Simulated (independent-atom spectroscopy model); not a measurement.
# Ba₂LiReO₆: calculated X-ray and electron spectroscopy data

Density 6.706 g/cm³ (from a DFT-relaxed cell); formula mass 564 g/mol; mass fractions Ba 48.7 %, Li 1.2 %, Re 33.0 %, O 17.0 %.

**Photoelectron survey.** Peak areas are calculated for a homogeneous solid (computed cross sections, dipole angular factors, TPP-2M paths, tabulated binding energies of the elements, no chemical shifts). The TPP-2M gap parameter is set to 0, which shortens the paths if the solid is an insulator. Listed are full shells bound by more than 14 eV, with kinetic energy above 150 eV and area above 1 % of the strongest (a doublet is listed only if both partners pass the cuts on binding and kinetic energy, and then whole if its stronger partner passes 1 %); Auger lines and the 2s levels of N, O and F are left out, and shallow levels are bands in real solids.

Conditions: photon energy 1253.6 eV, 90° between source and analyser.

| binding energy (eV) | assignment | relative intensity |
| --- | --- | --- |
| 14.8 | Ba 5p3/2 | 3.2 |
| 17.0 | Ba 5p1/2 | 1.6 |
| 30.3 | Ba 5s | 1.7 |
| 34.6 | Re 5p3/2 | 3.2 |
| 40.5 | Re 4f7/2 | 26.2 |
| 42.9 | Re 4f5/2 | 20.6 |
| 45.6 | Re 5p1/2 | 1.4 |
| 83.0 | Re 5s | 1.5 |
| 89.9 | Ba 4d5/2 | 26.9 |
| 92.6 | Ba 4d3/2 | 18.6 |
| 178.6 | Ba 4p3/2 | 19.0 |
| 192.0 | Ba 4p1/2 | 9.0 |
| 253.5 | Ba 4s | 7.8 |
| 260.5 | Re 4d5/2 | 30.3 |
| 273.9 | Re 4d3/2 | 20.1 |
| 446.8 | Re 4p3/2 | 13.6 |
| 518.7 | Re 4p1/2 | 4.7 |
| 532.0 | O 1s | 56.7 |
| 625.4 | Re 4s | 4.3 |
| 780.5 | Ba 3d5/2 | 100.0 |
| 795.7 | Ba 3d3/2 | 66.6 |

**X-ray fluorescence.** Calculated with the Sherman equation for a thick sample under monochromatic light: primary fluorescence only, ideal detector. Only a fixed set of main lines is modelled (Kα, Kβ; from Sc Lℓ, Lη, Lα, Lβ1-4,6,15, Lγ1-3; from Gd Mα and Mβ, which are rough), and Siegbahn partners within 80 eV are merged at their weighted mean. Lines under 1 keV or 0.3 % are left out.

Conditions: 20.216 keV photons, incidence 60°, take-off 40° from the surface.

```tsv
energy (keV)	assignment	relative intensity	depth (μm)
1.837	Re Mα1,2	2.7	0.49
1.901	Re Mβ	0.87	0.46
3.954	Ba Lℓ	0.44	1.6
4.465	Ba Lα1,2	15.2	2.2
4.827	Ba Lβ1	10.8	2.6
4.897	Ba Lβ3,4	7.2	2.7
5.157	Ba Lβ2,15	3.3	3.0
5.531	Ba Lγ1	1.5	2.2
5.804	Ba Lγ2,3	1.2	2.0
7.604	Re Lℓ	3.5	3.4
8.646	Re Lα1,2	100.0	4.6
9.027	Re Lη	1.9	5.1
9.845	Re Lβ4	11.4	6.1
9.910	Re Lβ6	1.5	6.2
10.010	Re Lβ1	89.7	6.3
10.159	Re Lβ3	15.1	6.5
10.274	Re Lβ2,15	26.1	6.7
11.685	Re Lγ1	17.8	6.7
12.050	Re Lγ2,3	6.7	6.2
```

The depth is the 1/e sampling depth of each line in this geometry.

**Electron-excited X-ray lines.** Line intensities are computed for a thin foil, without absorption or detector efficiency. Only a fixed set of main lines is modelled (Kα, Kβ; from Sc Lℓ, Lη, Lα, Lβ1-4,6,15, Lγ1-3; from Gd Mα and Mβ, which are rough), and Siegbahn partners within 80 eV are merged at their weighted mean. Lines under 0.5 % are left out.

Conditions: 120 keV beam, spectrum up to 20 keV.

| energy (keV) | assignment | relative intensity |
| --- | --- | --- |
| 0.525 | O Kα1,2 | 100.0 |
| 1.837 | Re Mα1,2 | 51.8 |
| 1.901 | Re Mβ | 16.0 |
| 3.954 | Ba Lℓ | 2.2 |
| 4.331 | Ba Lη | 0.69 |
| 4.465 | Ba Lα1,2 | 55.8 |
| 4.827 | Ba Lβ1 | 24.8 |
| 4.897 | Ba Lβ3,4 | 9.7 |
| 5.157 | Ba Lβ2,15 | 8.8 |
| 5.531 | Ba Lγ1 | 4.0 |
| 5.804 | Ba Lγ2,3 | 2.2 |
| 7.604 | Re Lℓ | 0.89 |
| 8.646 | Re Lα1,2 | 18.8 |
| 9.845 | Re Lβ4 | 1.2 |
| 10.010 | Re Lβ1 | 7.9 |
| 10.159 | Re Lβ3 | 1.4 |
| 10.274 | Re Lβ2,15 | 3.4 |
| 11.685 | Re Lγ1 | 1.5 |
| 12.050 | Re Lγ2,3 | 0.66 |
